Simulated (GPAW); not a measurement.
# BaZn (Pm-3m) in GPAW: convergence with k mesh

Aim: find how far k mesh must go before the results for BaZn settle, at PBE. This setting moves, with any that are tied to it; all else stays.

Program: GPAW 26.7.0. These are calculated values, not measurements. Logs are shortened: lines on timing, memory, paths and dates and some standing lists are left out, and cuts for length are marked. The log counts tension as positive stress, the text compression.

### Step 1. The crystal as given

The structure is cubic, space group Pm-3m (No. 221). The conventional cell has a = 4.079 Å, b = 4.079 Å, c = 4.079 Å, α = 90.00°, β = 90.00°, γ = 90.00°. Ba (site symmetry m-3m) has 8 Zn at 3.53 Å as nearest neighbours. Zn (site symmetry m-3m) has 8 Ba at 3.53 Å as nearest neighbours.

The cell comes from a database or a generator and needn't be the stable form of this composition.

### Step 2. With k mesh 2 × 2 × 2

Contents of run.py:

```python
from ase.dft.bandgap import bandgap
from ase.io import read, write
from ase.units import GPa
from gpaw import GPAW, PW, setup_paths

setup_paths.insert(0, '.')

atoms = read('POSCAR')

calc = GPAW(mode=PW(600),
            xc='PBE',
            kpts={'size': (2, 2, 2), 'gamma': True},
            occupations={'name': 'fermi-dirac', 'width': 0.05},
            setups={'Ba': 'jth', 'Zn': 'jth'},
            nbands=-9,
            convergence={'density': 1e-05, 'energy': 1e-05},
            maxiter=100,
            txt='gpaw.txt')
atoms.calc = calc
energy = atoms.get_potential_energy()
forces = atoms.get_forces()
stress = atoms.get_stress()
calc.write('gs.gpw')
write('result.traj', atoms)
print(f'Energy: {energy:.6f} eV')
print('Forces (eV/A):')
print(forces.round(4))
print('Stress (GPa):', (stress / GPa).round(3))
print('Fermi level:', round(calc.get_fermi_level(), 4), 'eV')
print(f'Gap: {bandgap(calc)[0]:.4f} eV, direct: {bandgap(calc, direct=True)[0]:.4f} eV')
```

Contents of POSCAR:

```
BaZn
1.0
    4.0785133400      0.0000000000      0.0000000000
    0.0000000000      4.0785133400      0.0000000000
    0.0000000000      0.0000000000      4.0785133400
Ba Zn
1 1
Direct
    0.0000000000      0.0000000000      0.0000000000
    0.5000000000      0.5000000000      0.5000000000
```

Potentials or basis: JTH PAW 2.0, PBE, pw.

The run is started by

```sh
$ OMP_NUM_THREADS=1 python run.py
```

gpaw.txt:

```text
__  _  _
 | _ |_)|_||  |
 |__||  | ||/\| - 26.7.0

Input parameters:
  mode=PW(ecut=600.0),
  convergence={'density': 1e-05, 'energy': 1e-05},
  kpts=MonkhorstPack(size=(2, 2, 2), gamma=True),
  maxiter=100,
  nbands=-9,
  occupations=Occupations(name='fermi-dirac', width=0.05),
  setups={'Ba': 'jth', 'Zn': 'jth'},
  xc=XC(name='PBE')

Diagonalizing LCAO Hamiltonian
Converting LCAO to pw mode
    .---------.
   /|         |
  / |         |
 *  |         |
 |  |  Zn     |
 |  .---------.
 | /         /
 |/         /
 Ba--------*

Atoms  # Å, Bohr magnetons
|   | symbol |        x |        y |        z |    initial magnetic moments |
|---|--------|----------|----------|----------|-----------------------------|
| 0 |     Ba | 0.000000 | 0.000000 | 0.000000 | ( 0.0000,  0.0000,  0.0000) |
| 1 |     Zn | 2.039257 | 2.039257 | 2.039257 | ( 0.0000,  0.0000,  0.0000) |

Unit cell  # Å
| periodic |        x |        y |        z |  lengths |    angles |
|----------|----------|----------|----------|----------|-----------|
|      yes | 4.078513 | 0.000000 | 0.000000 | 4.078513 | 90.000000 |
|      yes | 0.000000 | 4.078513 | 0.000000 | 4.078513 | 90.000000 |
|      yes | 0.000000 | 0.000000 | 4.078513 | 4.078513 | 90.000000 |

Number of symmetries: 48
Symmetry operations  # r_c * U_cc + t_c -> r_c
|    | kind |            matrix            |
|----|------|------------------------------|
|  0 |  E   |  1, 0, 0,  0, 1, 0,  0, 0, 1 |
|  1 |  σ   |  1, 0, 0,  0, 1, 0,  0, 0,-1 |
|  2 |  σ   |  1, 0, 0,  0, 0, 1,  0, 1, 0 |
|  3 |  C4  |  1, 0, 0,  0, 0, 1,  0,-1, 0 |
|  4 |  C4  |  1, 0, 0,  0, 0,-1,  0, 1, 0 |
|  5 |  σ   |  1, 0, 0,  0, 0,-1,  0,-1, 0 |
|  6 |  σ   |  1, 0, 0,  0,-1, 0,  0, 0, 1 |
|  7 |  C2  |  1, 0, 0,  0,-1, 0,  0, 0,-1 |
|  8 |  σ   |  0, 1, 0,  1, 0, 0,  0, 0, 1 |
|  9 |  C2  |  0, 1, 0,  1, 0, 0,  0, 0,-1 |
| 10 |  C3  |  0, 1, 0,  0, 0, 1,  1, 0, 0 |
| 11 |  S6  |  0, 1, 0,  0, 0, 1, -1, 0, 0 |
| 12 |  S6  |  0, 1, 0,  0, 0,-1,  1, 0, 0 |
| 13 |  C3  |  0, 1, 0,  0, 0,-1, -1, 0, 0 |
| 14 |  C4  |  0, 1, 0, -1, 0, 0,  0, 0, 1 |
| 15 |  S4  |  0, 1, 0, -1, 0, 0,  0, 0,-1 |
| 16 |  C3  |  0, 0, 1,  1, 0, 0,  0, 1, 0 |
| 17 |  S6  |  0, 0, 1,  1, 0, 0,  0,-1, 0 |
| 18 |  σ   |  0, 0, 1,  0, 1, 0,  1, 0, 0 |
| 19 |  C4  |  0, 0, 1,  0, 1, 0, -1, 0, 0 |
| 20 |  C2  |  0, 0, 1,  0,-1, 0,  1, 0, 0 |
| 21 |  S4  |  0, 0, 1,  0,-1, 0, -1, 0, 0 |
| 22 |  S6  |  0, 0, 1, -1, 0, 0,  0, 1, 0 |
| 23 |  C3  |  0, 0, 1, -1, 0, 0,  0,-1, 0 |
| 24 |  S6  |  0, 0,-1,  1, 0, 0,  0, 1, 0 |
| 25 |  C3  |  0, 0,-1,  1, 0, 0,  0,-1, 0 |
| 26 |  C4  |  0, 0,-1,  0, 1, 0,  1, 0, 0 |
| 27 |  σ   |  0, 0,-1,  0, 1, 0, -1, 0, 0 |
| 28 |  S4  |  0, 0,-1,  0,-1, 0,  1, 0, 0 |
| 29 |  C2  |  0, 0,-1,  0,-1, 0, -1, 0, 0 |
| 30 |  C3  |  0, 0,-1, -1, 0, 0,  0, 1, 0 |
| 31 |  S6  |  0, 0,-1, -1, 0, 0,  0,-1, 0 |
| 32 |  C4  |  0,-1, 0,  1, 0, 0,  0, 0, 1 |
| 33 |  S4  |  0,-1, 0,  1, 0, 0,  0, 0,-1 |
| 34 |  S6  |  0,-1, 0,  0, 0, 1,  1, 0, 0 |
| 35 |  C3  |  0,-1, 0,  0, 0, 1, -1, 0, 0 |
| 36 |  C3  |  0,-1, 0,  0, 0,-1,  1, 0, 0 |
| 37 |  S6  |  0,-1, 0,  0, 0,-1, -1, 0, 0 |
| 38 |  σ   |  0,-1, 0, -1, 0, 0,  0, 0, 1 |
| 39 |  C2  |  0,-1, 0, -1, 0, 0,  0, 0,-1 |
| 40 |  σ   | -1, 0, 0,  0, 1, 0,  0, 0, 1 |
| 41 |  C2  | -1, 0, 0,  0, 1, 0,  0, 0,-1 |
| 42 |  C2  | -1, 0, 0,  0, 0, 1,  0, 1, 0 |
| 43 |  S4  | -1, 0, 0,  0, 0, 1,  0,-1, 0 |
| 44 |  S4  | -1, 0, 0,  0, 0,-1,  0, 1, 0 |
| 45 |  C2  | -1, 0, 0,  0, 0,-1,  0,-1, 0 |
| 46 |  C2  | -1, 0, 0,  0,-1, 0,  0, 0, 1 |
| 47 |  i   | -1, 0, 0,  0,-1, 0,  0, 0,-1 |

BZ-sampling:
  Number of BZ points: 8
  Number of IBZ points: 4

  Monkhorst-Pack size: [2, 2, 2]
  Monkhorst-Pack shift: [0.25, 0.25, 0.25]

K-points  # in reciprocal-cell coordinates
|   |                                coordinates |     weight |
|---|--------------------------------------------|------------|
| 0 | (  0.00000000,   0.00000000,   0.00000000) | 0.12500000 |
| 1 | (  0.50000000,   0.00000000,   0.00000000) | 0.37500000 |
| 2 | (  0.50000000,   0.50000000,   0.00000000) | 0.37500000 |
| 3 | (  0.50000000,   0.50000000,   0.50000000) | 0.12500000 |

Plane wave coefficients: 2301
Cutoff: 600.0 eV

Spin-components: 1 (collinear spins)
Bands:           20
Projectors:      12
Spin-degeneracy: 2
Datatype:        complex128

Parallelization:
  kpt:    1
  domain: 1
  band:   1

Density:
  Valence electrons: 22.0
  Components: 1
  Grid points: [24 24 24]
  Charge: 0.0  # |e|

Potential:
  Grid points: [24 24 24]

species:
  Ba:
    name:    Barium
    Z:       56.0
    valence: 10
    core:    46
    charge:  0.0  # [|e|]
    compensation charges:
      type: sinc
      rc: 1.01  # [Å]
      lmax: 2
    cutoffs:
      filter: 1.23  # [Å]
      core: 2.34  # [Å]
    projectors
    | kind |    occ | energy [eV] | rcut [Å] |
    |------|--------|-------------|----------|
    |   5s |  2.000 |     -33.675 |    1.065 |
    |   6s |  2.000 |      -3.230 |    1.065 |
    |   5p |  6.000 |     -18.737 |    1.225 |
    |    p |        |      40.817 |    1.225 |
    |   5d |  0.000 |      -2.019 |    1.225 |
    |    d |        |      27.211 |    1.225 |

    Using partial waves for Ba as LCAO basis

  Zn:
    name:    Zinc
    Z:       30.0
    valence: 12
    core:    18
    charge:  0.0  # [|e|]
    compensation charges:
      type: sinc
      rc: 0.96  # [Å]
      lmax: 2
    cutoffs:
      filter: 1.22  # [Å]
      core: 2.29  # [Å]
    projectors
    | kind |    occ | energy [eV] | rcut [Å] |
    |------|--------|-------------|----------|
    |   4s |  2.000 |      -5.979 |    1.114 |
    |    s |        |      54.423 |    1.114 |
    |    p |        |       0.000 |    1.221 |
    |    p |        |      68.028 |    1.221 |
    |   3d | 10.000 |     -10.140 |    1.059 |
    |    d |        |      40.817 |    1.059 |

    Using partial waves for Zn as LCAO basis

Reference energy: -270252.153869  # eV

eigensolver:
  PPCG
  Converge bands: occupied
  niter=2

density mixing:
  MSR1-Mixer
  Pratt-step length: 0.05
  Maximum mixing coefficient: 0.75
  Old densities: 10
  SVD Regularization: 0.005
  Good broyden scale: 1.0
  Trust region scale: 1.0
  Backstep threshold: 4.0
  History deletion threshold: 6.0
  Fourier metric: weight=20.0, sigma=0.015

occupation numbers:
  Fermi-Dirac:
    width: 0.0500  # eV

poisson solver:
  ecut: 4800.0  # eV

xc functional:
  name: PBE with 2 nearest neighbor stencil

convergence criteria:
- Maximum integral of absolute [dens]ity change: 1e-05 electrons / valence electron
- Maximum [total energy] change in last 3 cyles: 1e-05 eV / valence electron
- Maximum integral of absolute [eigenst]ate change: 4e-08 eV^2 / valence electron
maximum number of iterations: 100

SCF iterations
|iter     | |      energy | eigst |  dens |
|---------|-|-------------|-------|-------|
|iter:   1| |  -45.490011 | +0.84 |       |
|iter:   2| |  -37.103755 | -1.02 | -0.39 |
|iter:   3| |   -4.634575 | +0.06 | -0.45 |
|iter:   4| |   -3.732252 | -1.11 | -1.05 |
|iter:   5| |   -3.710695 | -1.25 | -1.51 |
|iter:   6| |   -3.698217 | -2.29 | -1.81 |
|iter:   7| |   -3.699254 | -3.36 | -2.20 |
|iter:   8| |   -3.699223 | -5.01 | -3.21 |
|iter:   9| |   -3.699216c| -5.58 | -3.51 |
|iter:  10| |   -3.699218c| -7.20 | -4.89 |
|iter:  11| |   -3.699218c| -7.74c| -5.32c|

Converged in 11 steps
Energy contributions relative to reference atoms: (reference = -270252.153869)

Energy contributions:
  Kinetic:          -0.409624
  Coulomb:           3.736141
  Zero:             -0.335906
  External:          0.000000
  Xc:               -6.673692
  Entropy:          -0.032273
  Spinorbit:         0.000000
  ----------------------------
  Free energy:      -3.715354
  Extrapolated:     -3.699218

dipole moment: (-35.021245, -35.021245, -35.021245)  # |e|*Ang

Fermi level: 6.272
Eigenvalues  # (at kpt = [0.000, 0.000, 0.000])
| band index |      eig [eV] | occ [0-2] |
|------------|---------------|-----------|
|          0 |       -22.552 |     2.000 |
|        ... |               |           |
|          4 |        -1.394 |     2.000 |
|          5 |        -1.394 |     2.000 |
|          6 |        -1.327 |     2.000 |
|          7 |        -1.327 |     2.000 |
|          8 |        -1.327 |     2.000 |
|          9 |         0.295 |     2.000 |
|         10 |         6.207 |     1.574 |
|         11 |         6.207 |     1.574 |
|         12 |         9.463 |     0.000 |
|         13 |         9.463 |     0.000 |
|         14 |         9.463 |     0.000 |
|         15 |        10.667 |     0.000 |
|         16 |        10.667 |     0.000 |
|         17 |        10.667 |     0.000 |
|         18 |        12.060 |     0.000 |
|         19 |        15.784 |     0.000 |

No gap
No difference between direct/indirect transitions

Forces  # eV/Ang
|       x |       y |       z |
|---------|---------|---------|
| 0.00000 | 0.00000 | 0.00000 |  # Ba   0
| 0.00000 | 0.00000 | 0.00000 |  # Zn   1

Stress tensor  # eV/Ang^3
|         x |         y |        z |
|-----------|-----------|----------|
|  0.011628 | -0.000000 | 0.000000 |
| -0.000000 |  0.011628 | 0.000000 |
|  0.000000 |  0.000000 | 0.011628 |

# Writing to gs.gpw (mode='')
```

stdout:

```text
Energy: -3.699218 eV
Forces (eV/A):
[[0. 0. 0.]
 [0. 0. 0.]]
Stress (GPa): [ 1.863  1.863  1.863  0.     0.    -0.   ]
Fermi level: 6.272 eV
Gap: 0.0000 eV, direct: 0.0000 eV
```

It took 6.7 s on 1 thread of Arm Neoverse V1, shared host; peak memory 0.14 GiB.

What came out:

```
Free energy            : -3.7154 eV
Pressure               : -1.9 GPa
Band gap on the k mesh : none (metal or under the smearing width)
```

### Step 3. With k mesh 3 × 3 × 3

run.py, as its differences from that of step 2:

```diff
@@ -11,3 +11,3 @@
             xc='PBE',
-            kpts={'size': (2, 2, 2), 'gamma': True},
+            kpts={'size': (3, 3, 3), 'gamma': True},
             occupations={'name': 'fermi-dirac', 'width': 0.05},
```

POSCAR is that of step 2.

Potentials or basis: JTH PAW 2.0, PBE, pw.

The run is started by

```sh
$ OMP_NUM_THREADS=1 python run.py
```

It took 6.9 s on 1 thread of Arm Neoverse V1, shared host; peak memory 0.14 GiB.

What came out:

```
Free energy            : -3.1467 eV
Pressure               : -0.1 GPa
Band gap on the k mesh : none (metal or under the smearing width)
```

### Step 4. With k mesh 4 × 4 × 4

run.py, as its differences from that of step 3:

```diff
@@ -11,3 +11,3 @@
             xc='PBE',
-            kpts={'size': (3, 3, 3), 'gamma': True},
+            kpts={'size': (4, 4, 4), 'gamma': True},
             occupations={'name': 'fermi-dirac', 'width': 0.05},
```

POSCAR is that of step 3.

The run is started by

```sh
$ OMP_NUM_THREADS=1 python run.py
```

It took 12 s on 1 thread of Arm Neoverse V1, shared host; peak memory 0.15 GiB.

Results (log left out):

```
Free energy            : -3.1684 eV
Pressure               : 0.1 GPa
Band gap on the k mesh : none (metal or under the smearing width)
```

### Step 5. With k mesh 5 × 5 × 5

run.py, as its differences from that of step 4:

```diff
@@ -11,3 +11,3 @@
             xc='PBE',
-            kpts={'size': (4, 4, 4), 'gamma': True},
+            kpts={'size': (5, 5, 5), 'gamma': True},
             occupations={'name': 'fermi-dirac', 'width': 0.05},
```

POSCAR is that of step 4.

The run is started by

```sh
$ OMP_NUM_THREADS=1 python run.py
```

It took 12 s on 1 thread of Arm Neoverse V1, shared host; peak memory 0.15 GiB.

It converged, with:

```
Free energy            : -3.1654 eV
Pressure               : 0.8 GPa
Band gap on the k mesh : none (metal or under the smearing width)
```

### Step 6. With k mesh 6 × 6 × 6

run.py, as its differences from that of step 5:

```diff
@@ -11,3 +11,3 @@
             xc='PBE',
-            kpts={'size': (5, 5, 5), 'gamma': True},
+            kpts={'size': (6, 6, 6), 'gamma': True},
             occupations={'name': 'fermi-dirac', 'width': 0.05},
```

POSCAR is that of step 5.

Potentials or basis: JTH PAW 2.0, PBE, pw.

The run is started by

```sh
$ OMP_NUM_THREADS=1 python run.py
```

Wall time 21 s (1 thread of Arm Neoverse V1, shared host); peak memory 0.16 GiB.

The run converged. Its results:

| Item | Value |
| --- | --- |
| Free energy | -3.1995 eV |
| Pressure | 0.7 GPa |
| Band gap on the k mesh | none (metal or under the smearing width) |

### Step 7. With k mesh 7 × 7 × 7

run.py, as its differences from that of step 6:

```diff
@@ -11,3 +11,3 @@
             xc='PBE',
-            kpts={'size': (6, 6, 6), 'gamma': True},
+            kpts={'size': (7, 7, 7), 'gamma': True},
             occupations={'name': 'fermi-dirac', 'width': 0.05},
```

POSCAR is that of step 6.

The run is started by

```sh
$ OMP_NUM_THREADS=1 python run.py
```

It took 21 s on 1 thread of Arm Neoverse V1, shared host; peak memory 0.16 GiB.

The run converged. Its results:

| Property | Result |
| --- | --- |
| Free energy | -3.1783 eV |
| Pressure | 0.6 GPa |
| Band gap on the k mesh | none (metal or under the smearing width) |

### Step 8. With k mesh 9 × 9 × 9

run.py, as its differences from that of step 7:

```diff
@@ -11,3 +11,3 @@
             xc='PBE',
-            kpts={'size': (7, 7, 7), 'gamma': True},
+            kpts={'size': (9, 9, 9), 'gamma': True},
             occupations={'name': 'fermi-dirac', 'width': 0.05},
```

POSCAR is that of step 7.

The run is started by

```sh
$ OMP_NUM_THREADS=1 python run.py
```

It took 33 s on 1 thread of Arm Neoverse V1, shared host; peak memory 0.18 GiB.

The run converged. Its results:

| Item | Value |
| --- | --- |
| Free energy | -3.1935 eV |
| Pressure | 0.5 GPa |
| Band gap on the k mesh | none (metal or under the smearing width) |

### Step 9. Result

| k mesh | energy less the tightest run, at zero smearing (meV/atom) | pressure (GPa) | SCF cycles | CPU time (s) | peak memory (GiB) |
| --- | --- | --- | --- | --- | --- |
| 2 × 2 × 2 | -254.99 | -1.86 | 11 | 6.6 | 0.14 |
| 3 × 3 × 3 | 35.83 | -0.14 | 12 | 6.8 | 0.14 |
| 4 × 4 × 4 | 16.46 | 0.10 | 12 | 12 | 0.15 |
| 5 × 5 × 5 | 15.21 | 0.77 | 12 | 12 | 0.15 |
| 6 × 6 × 6 | -2.76 | 0.75 | 12 | 20 | 0.16 |
| 7 × 7 × 7 | 9.43 | 0.61 | 12 | 21 | 0.16 |
| 9 × 9 × 9 | 0.00 | 0.46 | 12 | 33 | 0.18 |

Not settled before the last step: the energy (to 1 meV/atom), the pressure (to 0.1 GPa). Meshes of other sizes hit other points, so gaps and Fermi surfaces needn't settle smoothly. The tightest run that finished is the yardstick and may itself not be fully converged.

Caveats: this set's barium file shifts pressures by 1.5 GPa and gaps by 0.1 eV against other sets; the program truncates these outside data sets.
